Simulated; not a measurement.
NaCl: where the heat goes in a short trajectory

Method: DFT PBEsol, scalar-relativistic, plane waves, PAW. Settings: plane waves to 420 eV, k-mesh 2×2×2 (shifted by 0.5, 0.5, 0.5 steps), Fermi–Dirac smearing 0.1 eV. The mesh is coarse. No spin polarisation.

16 atoms start on the lattice sites below (V = 377.8 Å³, 1.04 times the source cell's; static pressure -1.57 GPa, largest force component 0.00 eV/Å) with velocities drawn for 1200 K; constant energy, at which the real crystal may have melted, fixed cell, 83 steps of 1.5 fs.

```
CELL_PARAMETERS angstrom
0.00000 5.73803 -5.73803
-5.73803 0.00000 -5.73803
-5.73803 5.73803 0.00000
ATOMIC_POSITIONS crystal
Na 0.50000 0.50000 0.00000
Na 0.00000 0.50000 0.00000
Na 0.50000 0.00000 0.00000
Na 0.00000 0.00000 0.00000
Na 0.50000 0.50000 0.50000
Na 0.00000 0.50000 0.50000
Na 0.50000 0.00000 0.50000
Na 0.00000 0.00000 0.50000
Cl 0.75000 0.75000 0.25000
Cl 0.25000 0.75000 0.25000
Cl 0.75000 0.25000 0.25000
Cl 0.25000 0.25000 0.25000
Cl 0.75000 0.75000 0.75000
Cl 0.25000 0.75000 0.75000
Cl 0.75000 0.25000 0.75000
Cl 0.25000 0.25000 0.75000
```

| t (fs) | T (K) | kinetic energy (meV/atom) | potential energy over the first frame (meV/atom) | P with the kinetic part (GPa) |
| --- | --- | --- | --- | --- |
| 0.0 | 1200 | 145.4 | 0.0 | -0.87 |
| 9.0 | 1142 | 138.3 | 7.1 | -0.78 |
| 18.0 | 965 | 117.0 | 28.4 | -0.53 |
| 27.0 | 705 | 85.4 | 60.0 | -0.19 |
| 36.0 | 468 | 56.7 | 88.8 | 0.07 |
| 45.0 | 338 | 41.0 | 104.5 | 0.11 |
| 54.0 | 284 | 34.4 | 111.0 | 0.02 |
| 63.0 | 272 | 32.9 | 112.6 | -0.10 |
| 72.0 | 300 | 36.4 | 109.1 | -0.18 |
| 81.0 | 370 | 44.9 | 100.6 | -0.23 |
| 90.0 | 467 | 56.6 | 88.8 | -0.23 |
| 99.0 | 565 | 68.5 | 76.9 | -0.18 |
| 108.0 | 641 | 77.7 | 67.8 | -0.10 |
| 117.0 | 682 | 82.7 | 62.7 | -0.03 |

T counts 3N − 3 degrees of freedom. Means over every step of the second half, not only the rows shown: T = 496 K, kinetic energy 60.1 meV/atom, potential energy 85.3 meV/atom, P = -0.14 GPa.

Task: Does the potential energy follow equipartition for harmonic vibrations?

Result: In a harmonic crystal each vibration holds as much potential as kinetic energy on average, here 60.1 meV/atom. The run has 85.3, a ratio of 1.42. All modes start in phase at zero potential energy, and slow ones that pass their first turning point in this window can alone give an excess; anharmonic motion or disorder setting in would add to it. At constant energy a start from the lattice sites hands about half of the kinetic energy to the potential, so T should settle near 600 K. So short a run gives a rough mean.

Task: Split the rise of pressure into the kinetic part and the rest. Can a thermal Grüneisen parameter be estimated?

Result: The program counts the kinetic part as N k_B T/V = 0.29 GPa. The pressure lies 1.43 GPa over the static one in all, so the forces add 1.14 GPa. For a harmonic mode with ω ∝ V^(−γ) and an amplitude that scales with the cell, the forces add (2γ − 2/3)U/V, which needs no equipartition; when U equals the kinetic energy K, this and the kinetic part 2K/(3V) sum to the Mie–Grüneisen γE_th/V. With U = N × 85.3 meV, γ = 1/3 + V ΔP_forces/(2U) = 1.32, for harmonic vibrations a mean over the modes weighted by their potential energy, for uniform scaling of the cell (in a layered or otherwise anisotropic crystal this differs from γ under hydrostatic pressure). Most solids fall between 1 and 3, and tetrahedral, framework and layered ones often lower; anharmonic motion and pressure swings in a cell of 16 atoms make this value uncertain by tenths or more.

Cost: 1 run of about 4.5 core-minutes (earlier runs that led there not counted), on Intel Xeon 6975P-C (Granite Rapids) (shared hosts).